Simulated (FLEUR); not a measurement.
# Nb (Im-3m) in FLEUR: settings compared, part 2 of 2

FLEUR MaX-R8.1 (later development tree).

## (4) Band structure, LDA

Input file inp.xml:

```xml
<?xml version="1.0" encoding="UTF-8" standalone="no"?>
<fleurInput fleurInputVersion="0.39">
   <comment>
      Nb                                                                                                  
   </comment>
   <calculationSetup>
      <cutoffs Kmax="4.1" Gmax="12.7" GmaxXC="12.7" numbands="0"/>
      <scfLoop itmax="60" minDistance="0.00001" maxIterBroyd="15" imix="Anderson" alpha="0.05" precondParam="0.0" spinf="2.0" sdNocoIR="T"/>
      <coreElectrons ctail="T" frcor="F" kcrel="0" coretail_lmax="0"/>
      <xcFunctional name="vwn" relativisticCorrections="F"/>
      <magnetism jspins="1"/>
      <soc l_soc="F" theta="0.0" phi="0.0" spav="F"/>
      <expertModes spex="0" secvar="F"/>
      <geometryOptimization l_f="F" forcealpha="1.0" forcemix="BFGS" epsdisp="0.00001" epsforce="0.00001"/>
      <ldaU l_linMix="F" mixParam="0.05" spinf="1.0"/>
   </calculationSetup>
   <cell>
      <bzIntegration valenceElectrons="13.0" mode="hist" fermiSmearingEnergy="0.00183747">
         <kPointListSelection listName="default-1"/>
         <!-- k-points included here -->
         <xi:include xmlns:xi="http://www.w3.org/2001/XInclude" href="kpts.xml"> </xi:include>
      </bzIntegration>
      <!-- symmetry operations included here -->
      <xi:include xmlns:xi="http://www.w3.org/2001/XInclude" href="sym.xml"> </xi:include>
      <bulkLattice scale="1.0">
         <bravaisMatrix>
            <row-1>   -3.1444097850281700     3.1444097850281700     3.1444097850281700</row-1>
            <row-2>    3.1444097850281700    -3.1444097850281700     3.1444097850281700</row-2>
            <row-3>    3.1444097850281700     3.1444097850281700    -3.1444097850281700</row-3>
         </bravaisMatrix>
      </bulkLattice>
   </cell>
   <atomSpecies>
      <species name="Niobium (Nb)" element="Nb" atomicNumber="41">
         <mtSphere radius="2.52" gridPoints="833" logIncrement="0.015"/>
         <atomicCutoffs lmax="10" lnonsphr="10"/>
         <electronConfig flipSpins="F">
            <coreConfig>(1s1/2) (2s1/2) (2p1/2) (2p3/2) (3s1/2) (3p1/2) (3p3/2) (3d3/2) (3d5/2)</coreConfig>
            <valenceConfig>(4s1/2) (4p1/2) (4p3/2) (5s1/2) (4d3/2) (4d5/2)</valenceConfig>
            <stateOccupation state="(5s1/2)" spinUp="0.500000" spinDown="0.500000"/>
            <stateOccupation state="(4d3/2)" spinUp="0.800000" spinDown="0.800000"/>
            <stateOccupation state="(4d5/2)" spinUp="1.200000" spinDown="1.200000"/>
         </electronConfig>
         <energyParameters s="5" p="5" d="4" f="4"/>
         <lo type="SCLO" l="0" n="4" eDeriv="0"/>
         <lo type="SCLO" l="1" n="4" eDeriv="0"/>
         <lo type="SCLO" l="1" n="4" eDeriv="1"/>
         <lo type="SCLO" l="2" n="4" eDeriv="2"/>
         <lo type="SCLO" l="3" n="4" eDeriv="2"/>
      </species>
   </atomSpecies>
   <atomGroups>
      <atomGroup species="Niobium (Nb)">
         <relPos label="                   1">.0000000000 .0000000000 .0000000000</relPos>
         <force calculate="T" relaxXYZ="TTT"/>
      </atomGroup>
   </atomGroups>
   <output dos="F" band="F" slice="F">
      <checks vchk="F" cdinf="F"/>
      <bandDOS minEnergy="-.5*Htr" maxEnergy="0.5*Htr" sigma="0.015" storeEVData="T"/>
      <vacuumDOS vacdos="F" integ="F" star="F" nstars="0" locx1="0.0" locy1="0.0" locx2="0.0" locy2="0.0" nstm="0" tworkf="0.0"/>
      <unfoldingBand unfoldBand="F" supercellX="1" supercellY="1" supercellZ="1"/>
      <plotting iplot="0" polar="F">
         <plot TwoD="T" vec1="  1.0  0.0  0.0" vec2="  0.0  1.0  0.0" vec3="  0.0  0.0  1.0" zero="  0.0  0.0  0.0" file="plot"/>
      </plotting>
      <chargeDensitySlicing numkpt="0" minEigenval="0.0" maxEigenval="0.0" nnne="0" pallst="F"/>
      <specialOutput eonly="F"/>
      <moessbauerParams electricFieldGradient="T" isomerShift="T" coreHyperfine="T" valenceHyperfine="T"/>
      <magneticCircularDichroism mcd="F" energyLo="-10.0" energyUp="0.0"/>
   </output>
  <!-- We include the file relax.xml here to enable relaxations (see documentation) -->
  <xi:include xmlns:xi="http://www.w3.org/2001/XInclude" href="relax.xml"> <xi:fallback/> </xi:include>
</fleurInput>
```

Input file crystal.txt:

```
Nb
&input cartesian=F /
-1.6639500000  1.6639500000  1.6639500000
1.6639500000  -1.6639500000  1.6639500000
1.6639500000  1.6639500000  -1.6639500000
1.8897261246
1.0 1.0 1.0

1
41 0.0000000000  0.0000000000  0.0000000000

&kpt div1=11 div2=11 div3=11 gamma=T /
```

Input file inp.xml (bands):

```
<?xml version="1.0" encoding="UTF-8" standalone="no"?>
<fleurInput fleurInputVersion="0.39">
   <comment>
      Nb                                                                                                  
   </comment>
   <calculationSetup>
      <cutoffs Kmax="4.1" Gmax="12.7" GmaxXC="12.7" numbands="0"/>
      <scfLoop itmax="60" minDistance="0.00001" maxIterBroyd="15" imix="Anderson" alpha="0.05" precondParam="0.0" spinf="2.0" sdNocoIR="T"/>
      <coreElectrons ctail="T" frcor="F" kcrel="0" coretail_lmax="0"/>
      <xcFunctional name="vwn" relativisticCorrections="F"/>
      <magnetism jspins="1"/>
      <soc l_soc="F" theta="0.0" phi="0.0" spav="F"/>
      <expertModes spex="0" secvar="F"/>
      <geometryOptimization l_f="F" forcealpha="1.0" forcemix="BFGS" epsdisp="0.00001" epsforce="0.00001"/>
      <ldaU l_linMix="F" mixParam="0.05" spinf="1.0"/>
   </calculationSetup>
   <cell>
      <bzIntegration valenceElectrons="13.0" mode="hist" fermiSmearingEnergy="0.00183747">
         <kPointListSelection listName="path-1"/>
         <!-- k-points included here -->
         <xi:include xmlns:xi="http://www.w3.org/2001/XInclude" href="kpts.xml"> </xi:include>
      </bzIntegration>
      <!-- symmetry operations included here -->
      <xi:include xmlns:xi="http://www.w3.org/2001/XInclude" href="sym.xml"> </xi:include>
      <bulkLattice scale="1.0">
         <bravaisMatrix>
            <row-1>   -3.1444097850281700     3.1444097850281700     3.1444097850281700</row-1>
            <row-2>    3.1444097850281700    -3.1444097850281700     3.1444097850281700</row-2>
            <row-3>    3.1444097850281700     3.1444097850281700    -3.1444097850281700</row-3>
         </bravaisMatrix>
      </bulkLattice>
   </cell>
   <atomSpecies>
      <species name="Niobium (Nb)" element="Nb" atomicNumber="41">
         <mtSphere radius="2.52" gridPoints="833" logIncrement="0.015"/>
         <atomicCutoffs lmax="10" lnonsphr="10"/>
         <electronConfig flipSpins="F">
            <coreConfig>(1s1/2) (2s1/2) (2p1/2) (2p3/2) (3s1/2) (3p1/2) (3p3/2) (3d3/2) (3d5/2)</coreConfig>
            <valenceConfig>(4s1/2) (4p1/2) (4p3/2) (5s1/2) (4d3/2) (4d5/2)</valenceConfig>
            <stateOccupation state="(5s1/2)" spinUp="0.500000" spinDown="0.500000"/>
            <stateOccupation state="(4d3/2)" spinUp="0.800000" spinDown="0.800000"/>
            <stateOccupation state="(4d5/2)" spinUp="1.200000" spinDown="1.200000"/>
         </electronConfig>
         <energyParameters s="5" p="5" d="4" f="4"/>
         <lo type="SCLO" l="0" n="4" eDeriv="0"/>
         <lo type="SCLO" l="1" n="4" eDeriv="0"/>
         <lo type="SCLO" l="1" n="4" eDeriv="1"/>
         <lo type="SCLO" l="2" n="4" eDeriv="2"/>
         <lo type="SCLO" l="3" n="4" eDeriv="2"/>
      </species>
   </atomSpecies>
   <atomGroups>
      <atomGroup species="Niobium (Nb)">
         <relPos label="                   1">.0000000000 .0000000000 .0000000000</relPos>
         <force calculate="T" relaxXYZ="TTT"/>
      </atomGroup>
   </atomGroups>
   <output dos="F" band="T" slice="F">
      <checks vchk="F" cdinf="F"/>
      <bandDOS minEnergy="-.5*Htr" maxEnergy="0.5*Htr" sigma="0.015" storeEVData="T"/>
      <vacuumDOS vacdos="F" integ="F" star="F" nstars="0" locx1="0.0" locy1="0.0" locx2="0.0" locy2="0.0" nstm="0" tworkf="0.0"/>
      <unfoldingBand unfoldBand="F" supercellX="1" supercellY="1" supercellZ="1"/>
      <plotting iplot="0" polar="F">
         <plot TwoD="T" vec1="  1.0  0.0  0.0" vec2="  0.0  1.0  0.0" vec3="  0.0  0.0  1.0" zero="  0.0  0.0  0.0" file="plot"/>
      </plotting>
      <chargeDensitySlicing numkpt="0" minEigenval="0.0" maxEigenval="0.0" nnne="0" pallst="F"/>
      <specialOutput eonly="F"/>
      <moessbauerParams electricFieldGradient="T" isomerShift="T" coreHyperfine="T" valenceHyperfine="T"/>
      <magneticCircularDichroism mcd="F" energyLo="-10.0" energyUp="0.0"/>
   </output>
  <!-- We include the file relax.xml here to enable relaxations (see documentation) -->
  <xi:include xmlns:xi="http://www.w3.org/2001/XInclude" href="relax.xml"> <xi:fallback/> </xi:include>
</fleurInput>
```

Potentials or basis: all-electron, FLAPW.

Command:

```
$ inpgen -f crystal.txt -profile fastHighL
$ # inp.xml edited to the form shown
$ fleur_MPI
$ fleur_MPI   # second run, on inp.xml (bands)
```

The program printed:

```text
Welcome to FLEUR        (www.flapw.de)
      MaX-Release 8.1          (www.max-centre.eu)

 ========== k-point set info ==========
 Selected k-point list: default-1
 k-point list type: mesh
 11 x 11 x 11
 Number of k points: 56

 ------------Calculation Setup---------------------------
 Number of MPI-tasks      :            1
 Number of PE/node        :            1
 Number of OMP-threads    :            1
 Most efficient MPI parallelization for:
           1           2           4           7           8          14          28          56
 Additional eigenvalue parallelization possible
 Number of basis functions:          185
 Approximate size of matrices (H+S) per k-point:         0.001 GB
 --------------------------------------------------------
 Iteration:     1   Distance:      12.04314032 me/bohr^3
 Iteration:     2   Distance:      11.01542484 me/bohr^3
 Iteration:     3   Distance:       4.32613902 me/bohr^3
 Iteration:     4   Distance:       2.41988067 me/bohr^3
 Iteration:     5   Distance:       1.06488556 me/bohr^3
 Iteration:     6   Distance:       0.35166730 me/bohr^3
 Iteration:     7   Distance:       0.10127644 me/bohr^3
 Iteration:     8   Distance:       0.00484670 me/bohr^3
 Iteration:     9   Distance:       0.00698990 me/bohr^3
 Iteration:    10   Distance:       0.00032745 me/bohr^3
 Iteration:    11   Distance:       0.00026425 me/bohr^3
 Iteration:    12   Distance:       0.00001437 me/bohr^3
 Iteration:    13   Distance:       0.00000120 me/bohr^3

 ********************************************************************
 Run finished successfully
 Stop message:
   all done
 ********************************************************************
```

output (bands):

```text
Welcome to FLEUR        (www.flapw.de)
      MaX-Release 8.1          (www.max-centre.eu)

 ========== k-point set info ==========
 Selected k-point list: path-1
 k-point list type: path
 Number of k points: 60

 ------------Calculation Setup---------------------------
 Number of MPI-tasks      :            1
 Number of PE/node        :            1
 Number of OMP-threads    :            1
 Most efficient MPI parallelization for:
           1           2           3           4           5           6          10          12          15          20          30          60
 Additional eigenvalue parallelization possible
 Number of basis functions:          187
 Approximate size of matrices (H+S) per k-point:         0.001 GB
 --------------------------------------------------------
 Fermi energy correction for metals:
 Fermi energy in bands.* files may not be consistent with last density.
 Please correct it manually (e.g. in band.gnu file).

 Note: Band structure data (together with different weights) is also stored in the banddos.hdf file.
       A convenient way of extracting and plotting the data from that file is by making use of the

 ********************************************************************
 Run finished successfully
 Stop message:
   Charge density postprocessing done.
 ********************************************************************
```

out.xml (last iteration):

```text
<iteration numberForCurrentRun="   13" overallNumber="   13">
         <energyParameters units="Htr">
            <atomicEP atomType="1" spin="1" branch="5s" branchLowest="-1.48" branchHighest="2.35" value="0.3373545404"/>
            <atomicEP atomType="1" spin="1" branch="5p" branchLowest="-0.55" branchHighest="3.00" value="0.4516853645"/>
            <atomicEP atomType="1" spin="1" branch="4d" branchLowest="-6.60" branchHighest="0.89" value="0.4513471836"/>
            <atomicEP atomType="1" spin="1" branch="4f" branchLowest="-9.99" branchHighest="2.35" value="0.7122398755"/>
            <loAtomicEP atomType="1" spin="1" branch="4s" branchLowest="-15.46" branchHighest="-1.48" value="-1.5175643439"/>
            <loAtomicEP atomType="1" spin="1" branch="4p" branchLowest="-12.10" branchHighest="-0.55" value="-0.6434431875"/>
            <loAtomicEP atomType="1" spin="1" branch="4p" branchLowest="-12.10" branchHighest="-0.55" value="-0.6434431875"/>
            <loAtomicEP atomType="1" spin="1" branch="4d" branchLowest="-6.60" branchHighest="0.89" value="0.4501389883"/>
            <loAtomicEP atomType="1" spin="1" branch="4f" branchLowest="-9.99" branchHighest="2.35" value="0.7122416191"/>
         </energyParameters>
         <eigenvalues>
[... 63 lines left out ...]
            </sumOfEigenvalues>
            <densityCoulombPotentialIntegral value="-6055.2471212823"/>
            <densityEffectivePotentialIntegral value="-6207.6859884582"/>
            <chargeDenXCDenIntegral value="-115.0112779605"/>
            <FockExchangeEnergyValence value="0.0000000000"/>
            <FockExchangeEnergyCore value="0.0000000000"/>
            <atomTypeDependentContributions atomType="1">
               <electronNucleiInteractionDifferentMTs value="4598.6825641615"/>
               <MadelungTerm value="-24.1349409461"/>
            </atomTypeDependentContributions>
            <tkbTimesEntropy value="0.0005567008"/>
            <freeEnergy value="-3816.4617061851"/>
            <extrapolationTo0K value="-3816.4614278347"/>
         </totalEnergy>
         <densityConvergence units="me/bohr^3">
            <chargeDensity spin="1" distance="0.0000012007"/>
         </densityConvergence>
      </iteration>
```

Wall time 12 s (1 thread of Arm Neoverse V2, shared host); peak memory 0.05 GiB.

Results:

```
Free energy                                           : -103851.2136 eV
Band gap along the path                               : none (metal or under the smearing width)
Valence electrons inside the program's atomic spheres : Nb 11.08 (radii Nb 2.52 bohr)
```

Levels at the corners of the path, in eV from the Fermi level:
```
point  band 3  band 4  band 5  band 6  band 7  band 8  band 9  band 10
    Γ  -29.60  -29.60   -5.84    0.39    0.39    0.39    3.21     3.21
    H  -30.48  -30.48   -3.56   -3.56    5.50    5.50    5.50     8.91
    N  -30.00  -29.61   -3.60   -1.57    2.28    3.23    3.89     6.25
    Γ  -29.60  -29.60   -5.84    0.39    0.39    0.39    3.21     3.21
    P  -30.25  -30.25   -1.03   -1.03   -1.03    4.02    4.02     9.10
    H  -30.48  -30.48   -3.56   -3.56    5.50    5.50    5.50     8.91
    P  -30.25  -30.25   -1.03   -1.03   -1.03    4.02    4.02     9.10
    N  -30.00  -29.61   -3.60   -1.57    2.28    3.23    3.89     6.25
```

Core levels (eV from the Fermi level):
```csv
atom,levels
1 Nb,"1s1/2 -18768.8, 2s1/2 -2621.8, 2p1/2 -2407.5, 2p3/2 -2311.9, 3s1/2 -433.3, 3p1/2 -352.5, 3p3/2 -337.0, 3d3/2 -193.9, 3d5/2 -191.0"
```
